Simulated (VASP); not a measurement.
Here is a VASP 6.6.1 calculation.

Contents of run.py:

```python
from ase import Atoms
from ase.calculators.vasp import Vasp
from ase.dft.bandgap import bandgap

atoms = Atoms(
    ['Ta', 'C'],
    cell=[[0.0, 2.223, 2.223], [2.223, 0.0, 2.223], [2.223, 2.223, 0.0]],
    scaled_positions=[[0.0, 0.0, 0.0], [0.5, 0.5, 0.5]],
    pbc=True,
)
calc = Vasp(
    directory='calc',
    xc='pbe',
    pp='PBE',
    setups='materialsproject',
    prec='Accurate',
    encut=520,
    ediff=1e-06,
    ismear=0,
    sigma=0.02,
    lreal=False,
    lasph=True,
    nelm=100,
    algo='Fast',
    isif=2,
    lwave=False,
    lcharg=False,
    kpts=[10, 10, 10],
    gamma=True,
    nbands=14,
)
atoms.calc = calc

print('energy (eV):', atoms.get_potential_energy())
print('free energy (eV):', atoms.get_potential_energy(force_consistent=True))
print('forces (eV/A):')
print(atoms.get_forces())
print('stress (eV/A^3, Voigt):', atoms.get_stress())
print('Fermi level (eV):', calc.get_fermi_level())
gap, top, bottom = bandgap(calc)
print('band gap (eV):', gap, 'from (spin, k, band)', top, 'to', bottom)
```

Potentials or basis: VASP PAW PBE potentials, release 64 (Ta_pv, C).

The run is started by

```sh
$ python run.py
```

**Question.** Estimate the band gap on the k mesh.

**Answer.** None (metal or under the smearing width).

**Question.** Estimate the pressure.

**Answer.** 7.3 GPa.

The run has no spin-orbit coupling, so splittings on Ta are missing.

The PBE single point behind this (2 atoms in its input) needed 7.8 s (wall time) on one MPI rank of Intel Xeon 6975P-C (Granite Rapids). The host was shared, so the time is rough.
